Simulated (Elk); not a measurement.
**CaS (Oldhamite) under changes of volume**

One of the cells (22.979 Å³/atom); the others are scaled copies at fixed shape and fractional positions:

```
Ca S
1.0
     0.00000    2.84300    2.84300
     2.84300    0.00000    2.84300
     2.84300    2.84300    0.00000
Ca S
1 1
Direct
  0.00000 0.00000 0.00000
  0.50000 0.50000 0.50000
```

| Property | Result |
| --- | --- |
| Program | Elk 11.2.3 (patched build) |
| Functional | LDA |
| Potentials or basis | APW+lo converged |
| rgkmax | 10 |
| k mesh | 8 × 8 × 8 |
| Occupations | fermi-dirac, width 0.05 eV |
| Spin | no spin polarisation |

```tsv
volume (Å³/atom)	energy over the lowest point (meV/atom)	gap on the mesh (eV)
21.600	0.00	1.98
22.060	2.57	2.04
22.519	8.79	2.09
22.979	?	?
23.439	30.71	2.19
23.898	45.75	2.23
24.358	63.16	2.26
```

Q: What does the run at 22.979 Å³/atom give?

A: Energy over the lowest point 18.29 meV/atom; gap on the mesh 2.14 eV.

Worked out: A Birch-Murnaghan fit of order 3 (a polynomial in V^(-2/3)) to the other rows has its minimum at 21.53 Å³/atom, just outside them, with B0 = V·E''(V) = 68 GPa and B' = 4.2. It gives 18.28 meV/atom at 22.979 Å³/atom, against the run's 18.29. A parabola through the other rows of the gap, of slope 2.34 eV per unit of ln V there, gives 2.14 eV, against the run's 2.14.

Energies are extrapolated to zero smearing.

A mesh can miss the band edges.

Time and hardware: 7 timed runs behind this (LDA equation of state; inputs of 2 atoms) took 36 to 45 s of wall time each (median 39 s), on 2 threads of Arm Neoverse V1. Launch command: `OMP_NUM_THREADS=2 elk`. The hosts were shared with other jobs.
